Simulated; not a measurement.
Method: DFT PBE, scalar-relativistic, plane waves, PAW. Cutoff 420 eV, Γ-centred meshes of about 0.25 Å⁻¹ or finer for metals and 0.3 Å⁻¹ for insulators (2π included), Gaussian smearing. No spin polarisation.

Relaxed structures of RbBr, with energies over the first row. Coordination counts Br atoms around Rb (those within 1.25 times the shortest such distance or 1.15 times the sum of covalent radii).

```tsv
#	form	sites	V (Å³/atom)	coordination	ΔE (meV/atom)
1	rock salt type, Fm-3m	Rb 4b; Br 4a	43.2	Rb 6	0
2	tungsten carbide type, P-6m2	Rb 1b; Br 1e	43.1	Rb 6	44
3	caesium chloride type, Pm-3m	Rb 1a; Br 1b	36.9	Rb 8	55
4	R-3m	Rb 6c; Br 6c	68.9	Rb 4	119
```

A further structure, relaxed alike:

```
CELL_PARAMETERS angstrom
2.43006 -4.19104 0.00000
2.43006 4.19104 0.00000
0.00000 0.00000 8.49498
ATOMIC_POSITIONS crystal
Rb 0.50000 0.50000 0.50000
Rb 0.50000 0.50000 0.00000
Br 0.83444 0.16556 0.75000
Br 0.16556 0.83444 0.25000
```

Question: Place it among the others.

Answer: It falls between rows 1 and 2, 25 meV/atom above row 1, with space group Cmcm (No. 63) and 43.3 Å³/atom. Counting Br atoms around Rb, this cell and row 1 both have Rb 6. Rb is surrounded by 6 Br at 3.51–3.52 Å; Br is surrounded by 6 Rb at 3.51–3.52 Å.

No dispersion correction is applied, so the spacing and binding between layers, chains or molecules are poorly described (R-3m), and this can change margins and order among such cells. With atoms moved at random, row 1, row 2 and the further cell came back. Row 3 and row 4 had no clear such test and can be saddle points. Row 1 has the structure into which a cell as deposited in COD relaxes.

Wall time of the runs, where recorded: PBE cell relaxation (9 runs, 2 to 8 atoms), 5.2 s to 14 min each on one thread; PBE phonon run, 12 min on 3 threads. They ran on Arm Neoverse N1. Launch command of the longest: `dft run input.yaml --threads 1 --pin off --max-ram 2560MiB --backend cpu --events-out ev --progress --plain --runs-dir out`. Each time covers all that its run computed. The hosts were shared, so the times are rough. The program was a development build.
